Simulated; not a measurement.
**Relativity along a family in space group Im-3m**

All-electron LAPW with PBE. Each compound is solved scalar-relativistically and non-relativistic at one fixed cell (conventional cell and sites; prototypes and MP cells are computed structures that needn't be known phases). Gaps are the smallest over the k mesh and a high-symmetry path, and those under 0.4 eV may close elsewhere:

Ti: a = 3.28 Å, b = 3.28 Å, c = 3.28 Å; Ti 2a (0.000 0.000 0.000); 14×14×14 mesh, smearing 0.05 eV, COD 9012924, measured
Rb: a = 5.61 Å, b = 5.61 Å, c = 5.61 Å; Rb 2a (0.000 0.000 0.000); 10×10×10 mesh, smearing 0.05 eV, COD 9012874, measured
Th: a = 4.11 Å, b = 4.11 Å, c = 4.11 Å; Th 2a (0.000 0.000 0.000); 14×14×14 mesh, smearing 0.03 eV, COD 9008553, reported

```json
{"compound": "Ti", "largest Z": "22", "P scalar (GPa)": "-2.4", "P non-relativistic less P scalar (GPa)": "?", "gap scalar (eV)": "none", "gap non-relativistic (eV)": "none"}
{"compound": "Rb", "largest Z": "37", "P scalar (GPa)": "0.1", "P non-relativistic less P scalar (GPa)": "+0.09", "gap scalar (eV)": "none", "gap non-relativistic (eV)": "none"}
{"compound": "Th", "largest Z": "90", "P scalar (GPa)": "-3.3", "P non-relativistic less P scalar (GPa)": "?", "gap scalar (eV)": "none", "gap non-relativistic (eV)": "none"}
```

**Question.** Fill in "P non-relativistic less P scalar (GPa)" for the row "Ti".

**Answer.** +0.26.

**Question.** Fill in "P non-relativistic less P scalar (GPa)" for the row "Th".

**Answer.** -9.92.

Time and hardware: 6 timed runs behind this took 2.3 to 13 s of wall time each (median 7 s), on one thread (processor not recorded). The program was a development build.
